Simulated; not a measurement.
**SiRu: competing structures**

Computed with DFT PBE, scalar-relativistic, plane waves, PAW. All cells share a 420 eV cutoff and Γ-centred k meshes spaced at most 0.3 Å⁻¹ (0.19 for metals, 2π included).

Temperature and zero-point effects are left out. Larger cells and other orderings weren't all tried, so the list isn't exhaustive. For metals, differences of a few meV/atom aren't resolved. No run is spin-polarised.

```
#            started from         space group  atoms  V (Å³/atom)  ΔE (meV/atom)  gap on mesh (eV)
1           database cell     P2_13 (No. 198)      8         13.3              0              0.23
2           database cell     Pm-3m (No. 221)      2         12.7              6              0.00
3    nickel arsenide type  P6_3/mmc (No. 194)      4         14.3            277              0.00
4  wurtzite type, changed  P6_3/mmc (No. 194)      4         17.1            605              0.00
```

The first two are tied within the noise. The first: Space group P2_13 (No. 198), cubic, a = 4.736 Å. Si has 4 Ru at 2.39–2.43 Å, 3 Ru at 2.72 Å and 6 Si at 2.94 Å; Ru has 4 Si at 2.39–2.43 Å, 3 Si at 2.72 Å and 6 Ru at 2.90 Å. Its energy against the elements is -0.633 eV/atom. Energies over the elements count from the lowest elemental structures computed at the same level, with no empirical corrections.

```cif
data_structure
_symmetry_space_group_name_H-M 'P2_13'
_symmetry_Int_Tables_number 198
_cell_length_a 4.7364
_cell_length_b 4.7364
_cell_length_c 4.7364
_cell_angle_alpha 90.000
_cell_angle_beta 90.000
_cell_angle_gamma 90.000
_cell_volume 106.25
loop_
_atom_site_label
_atom_site_type_symbol
_atom_site_symmetry_multiplicity
_atom_site_Wyckoff_symbol
_atom_site_fract_x
_atom_site_fract_y
_atom_site_fract_z
_atom_site_occupancy
Si1 Si 4 a 0.16250 0.33750 0.66250 1
Ru1 Ru 4 a 0.87094 0.62906 0.37094 1
```

The second: Space group Pm-3m (No. 221), cubic, a = 2.937 Å. Around Si lie 8 Ru at 2.54 Å and 6 Si at 2.94 Å; Ru has 8 Si at 2.54 Å and 6 Ru at 2.94 Å.

Time and hardware: 9 of the runs behind this (inputs of 2 to 8 atoms) took 1.4 to 51 s of wall time each (median 19 s), on 1 to 4 threads of Arm Neoverse N1 or Arm Neoverse V1 (where recorded). Launch command of the longest: `dft run input.yaml --threads 1 --pin off --max-ram 2560MiB --backend cpu --events-out ev --progress --plain --runs-dir out`. Some hosts were shared, so the times are rough. The program was a development build.
